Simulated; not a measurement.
input.yaml

```yaml
crystal:
  lattice:
    - [0.0, 3.2419409685, 3.2419409685]
    - [3.2419409685, 0.0, 3.2419409685]
    - [3.2419409685, 3.2419409685, 0.0]
  atoms:
    - { symbol: Li, position: [0.25, 0.25, 0.25] }
    - { symbol: Li, position: [0.75, 0.75, 0.75] }
    - { symbol: Li, position: [0.5, 0.5, 0.5] }
    - { symbol: Sb, position: [0.0, 0.0, 0.0] }
basis:
  ecutwfc: 420
kpoints:
  mp_grid: { grid: [8, 8, 8] }
hamiltonian:
  xc: pbe
scf:
  occupations: { method: gaussian, width: 0.02 }
output:
  forces: true
  stress: true
  eigenvalues: true
  write_density: true
  write_potential: true
  elf: true
  volumetric_format: npy
```

Command:
```bash
dft run input.yaml --threads 1 --pin off --max-ram 2560MiB --backend cpu --events-out ev --progress --plain --runs-dir out
```

The calculation used DFT PBE, scalar-relativistic, plane waves, PAW.

From the run's log, abridged (iterations and final results):

```
SCF iter   1: F=—  HF=-7101.120386 eV  |F-HF|=—  |Δ(HF+E_count)|=         —  Δρ=2.64e-3  dr2=1.08e-2  ethr=1.77e-3  ⟨swp⟩=6.1  Hψ=2387  notcnv=0
SCF iter   2: F=—  HF=-7101.115563 eV  |F-HF|=—  |Δ(HF+E_count)|=   4.82e-3  Δρ=8.57e-4  dr2=7.26e-4  ethr=4.52e-5  ⟨swp⟩=2.6  Hψ=924  notcnv=0
SCF iter   3: F=—  HF=-7101.115542 eV  |F-HF|=—  |Δ(HF+E_count)|=   2.15e-5  Δρ=2.53e-4  dr2=3.76e-5  ethr=3.02e-6  ⟨swp⟩=2.0  Hψ=576  notcnv=0
SCF iter   4: F=—  HF=-7101.115603 eV  |F-HF|=—  |Δ(HF+E_count)|=   6.15e-5  Δρ=2.86e-4  dr2=1.10e-4  ethr=1.57e-7  ⟨swp⟩=2.7  Hψ=752  notcnv=0
SCF iter   5: F=—  HF=-7101.115556 eV  |F-HF|=—  |Δ(HF+E_count)|=   4.73e-5  Δρ=8.43e-5  dr2=1.08e-5  ethr=1.57e-7  ⟨swp⟩=2.0  Hψ=725  notcnv=0
SCF iter   6: F=—  HF=-7101.115551 eV  |F-HF|=—  |Δ(HF+E_count)|=   4.76e-6  Δρ=1.16e-5  dr2=2.04e-7  ethr=4.51e-8  ⟨swp⟩=2.1  Hψ=716  notcnv=0
SCF iter   7: F=-7101.115551 eV  HF=-7101.115551 eV  |F-HF|=1.07e-9  |Δ(HF+E_count)|=   9.17e-8  Δρ=8.09e-7  dr2=1.05e-9  ethr=4.17e-10  ⟨swp⟩=9.2  Hψ=3025  notcnv=0
SCF 1 converged in 7 iterations: F = -7101.115551 eV  dr2 = 1.05e-9
SCF converged after 7 iterations
Free energy (F): -7101.115551 eV
Harris-Foulkes:  -7101.115551 eV  (|F-HF|=1.07e-9)
Internal energy: -7101.115551 eV  (E = F + TS)
E sigma→0 (E₀):  -7101.115551 eV
Fermi energy:    6.188706 eV
--- Per-component energies (eV) ---
  E_band       = -446.951058
  E_kinetic    = 275.003903
  E_local      = -2133.623006  (includes V_loc(G=0)·N_el)
  E_nonlocal   = 264.037701
  E_hartree    = 911.801797
  E_xc         = -171.746352
  E_vxc        = -139.391137  (∫ρ·V_xc dr)
  E_paw        = -4640.597326  (= ΣΔE_a)
  E_vpaw       = -536.583754  (= ΣTr[D̂ρ^β])
  E_aug_tail   = 0.000037  (compensation charges beyond the density's cutoff)
  E_ewald      = -1605.992304
  E_smearing   =  0.000000  (= −TS)
--- Forces (eV/Å), atoms counted from 1 ---
  atom   1  Li     0.00000000     0.00000000     0.00000000
  atom   2  Li     0.00000000     0.00000000     0.00000000
  atom   3  Li     0.00000000     0.00000000     0.00000000
  atom   4  Sb     0.00000000     0.00000000     0.00000000
--- Stress (GPa, compression-positive) ---
        1.046976       0.000000       0.000000
        0.000000       1.046976       0.000000
        0.000000       0.000000       1.046976
  P = ⅓ Tr σ = 1.0470 GPa (10.470 kbar)
--- Band table (eV; the first three rows and the last of 29) ---
  k-point 0: bands = ["-41.0588", "-40.1948", "-40.1849", "-22.0776", "-22.0776", "-22.0776", "-22.0651", "-22.0651", "-3.5848", "5.8229", "5.8229", "5.8229", "8.3036", "8.8052", "8.8052", "8.8052"]
  k-point 1: bands = ["-41.0587", "-40.1944", "-40.1853", "-22.0773", "-22.0773", "-22.0773", "-22.0650", "-22.0650", "-3.5008", "4.8081", "5.6744", "5.6744", "8.4523", "9.0603", "9.0603", "9.7567"]
  k-point 2: bands = ["-41.0585", "-40.1934", "-40.1864", "-22.0768", "-22.0768", "-22.0767", "-22.0650", "-22.0650", "-3.2752", "3.3702", "5.4081", "5.4081", "8.3651", "8.8076", "8.8076", "10.7738"]
  k-point 28: bands = ["-41.0581", "-40.1900", "-40.1900", "-22.0758", "-22.0758", "-22.0744", "-22.0654", "-22.0644", "-2.5823", "2.8946", "2.8946", "3.2504", "8.7388", "9.2959", "10.9296", "10.9296"]
```

The calculation finished and met its thresholds.

The run took 2.8 s on 1 thread of Arm Neoverse V1 (shared host), peak memory 0.33 GiB.